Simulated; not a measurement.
A run of the program is set up as follows.

Contents of input.yaml:

```yaml
crystal:
  lattice:
    - [-2.04427, 2.04427, 4.367369]
    - [2.04427, -2.04427, 4.367369]
    - [2.04427, 2.04427, -4.367369]
  atoms:
    - { symbol: In, position: [0.0, 0.0, 0.0] }
    - { symbol: Ti, position: [0.5, 0.5, 0.0] }
    - { symbol: Ti, position: [0.25, 0.75, 0.5] }
    - { symbol: Ti, position: [0.75, 0.25, 0.5] }
hamiltonian:
  xc: pbesol
  pseudopotentials: { kind: paw }
kpoints:
  mp_grid: { grid: [9, 9, 9] }
scf:
  occupations: { method: fermi_dirac, width: 0.05 }
output:
  forces: true
  stress: true
  eigenvalues: true
relax:
  f_tol: 0.01
  max_steps: 40
  cell: { stress_tol: 0.05 }
```

Potentials or basis: built-in PAW.

Launch:

```bash
$ dft run input.yaml --threads 2 --pin off --max-ram 5632MiB --backend cpu --events-out ev --progress --plain --runs-dir out
```

(1) Predict the relaxed volume.

(2) Estimate the relaxed cell.

Results:

(1) 17.46 Å³/atom.

(2) a = 5.170 Å, b = 5.170 Å, c = 5.170 Å, α = 134.21°, β = 134.21°, γ = 66.76°.

Caveat: the PAW data sets come from PBE, with cores solved anew for the run's functional, which leaves a small shift of forces and pressure.

The PBEsol cell relaxation behind this (4 atoms in its input) needed 29 s (wall time) on 2 threads of Arm Neoverse V2, with a peak memory of 0.46 GiB. The host was shared, and the program was a development build.
